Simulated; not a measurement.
Take a crystal in which Pd has been replaced by Ag on all its sites, with the cell rescaled by a rough guess (in some cases also distorted within its space group) and nothing relaxed:

```yaml
crystal:
  lattice:
    - [4.21613, 0.00000, 0.00000]
    - [0.00000, 4.21613, 0.00000]
    - [0.00000, 0.00000, 4.21613]
  atoms:
    - { symbol: Sb, position: [0.00000, 0.00000, 0.00000] }
    - { symbol: Ag, position: [0.00000, 0.50000, 0.50000] }
    - { symbol: Ag, position: [0.50000, 0.00000, 0.50000] }
    - { symbol: Ag, position: [0.50000, 0.50000, 0.00000] }
```

Method: DFT PBEsol, scalar-relativistic, plane waves, PAW.

Plane waves to 420 eV, a k mesh through Γ of 10×10×10 on the computed 4-atom cell and Gaussian smearing (0.10 eV); no spin polarisation.

Q: Will this cell want to expand or contract, and how hard?

A: The pressure is -1.1 GPa (positive in compression), so the cell would contract.

Q: Is it a metal on this mesh?

A: Yes, a band crosses the Fermi level.

Q: What is its energy against the elements in their standard states?

A: +0.019 eV/atom at this unrelaxed geometry, with the elements in the same functional.

Spin-orbit coupling is left out, which matters for the bands of heavy elements.

Timing: 3 timed runs behind this needed 1.3 to 7.7 s of wall time each, on 1 to 4 threads (processor not recorded). Of these: PBEsol single point, 7.7 s on one thread. The program was a development build.
